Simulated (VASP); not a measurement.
Wanted: the native input for a VASP 6.6.1 run.

- Task: single point
- Functional: PBE
- Potentials or basis: VASP PAW PBE potentials, release 64 (Mg, O)
- Cutoff: 520 eV
- k mesh: 6 × 6 × 6
- Occupations: gaussian, width 0.014 eV
- Spin: no spin polarisation
- Further INCAR settings: ALGO = Normal; EDIFF = 1e-06

The structure of MgO2 lies in POSCAR:

```
MgO2
1.0
    4.8286124700      0.0000000000      0.0000000000
    0.0000000000      4.8286124700      0.0000000000
    0.0000000000      0.0000000000      4.8286124700
Mg O
4 8
Direct
    0.0000000000      0.0000000000      0.0000000000
    0.5000000000      0.0000000000      0.5000000000
    0.5000000000      0.5000000000      0.0000000000
    0.0000000000      0.5000000000      0.5000000000
    0.5894244400      0.9105755600      0.0894244400
    0.9105755600      0.0894244400      0.5894244400
    0.0894244400      0.5894244400      0.9105755600
    0.4105755600      0.4105755600      0.4105755600
    0.5894244400      0.5894244400      0.5894244400
    0.9105755600      0.4105755600      0.0894244400
    0.0894244400      0.9105755600      0.4105755600
    0.4105755600      0.0894244400      0.9105755600
```

The cell is a database's computed one.

These files were run (other wordings do the same):

INCAR

```
ALGO = Normal ; EDIFF = 1E-6
ENCUT = 520 ; GGA = PE
ISIF = 2 ; ISMEAR = 0
LASPH = True ; LCHARG = False
LREAL = False ; LWAVE = False
NELM = 80 ; PREC = Accurate
SIGMA = 0.014
```

KPOINTS

```
k-points
0
Gamma
  6 6 6
```

Potentials or basis: VASP PAW PBE potentials, release 64 (Mg, O).

The run is started by

```bash
$ cat potpaw_PBE.64/Mg/POTCAR potpaw_PBE.64/O/POTCAR > POTCAR
$ mpirun -np 1 vasp_std > vasp.out
```

Results of the run:

```yaml
Pressure: 5.3 GPa
Largest_force: 0.086 eV/Å
Band_gap_on_the_k_mesh: 3.95 eV, indirect (least direct gap 4.08 eV)
```

Wall time 69 s on 1 thread of Intel(R) Xeon(R) Platinum 8375C CPU @ 2.90GHz (Ice Lake), with other jobs on the host, peak memory 0.23 GiB.
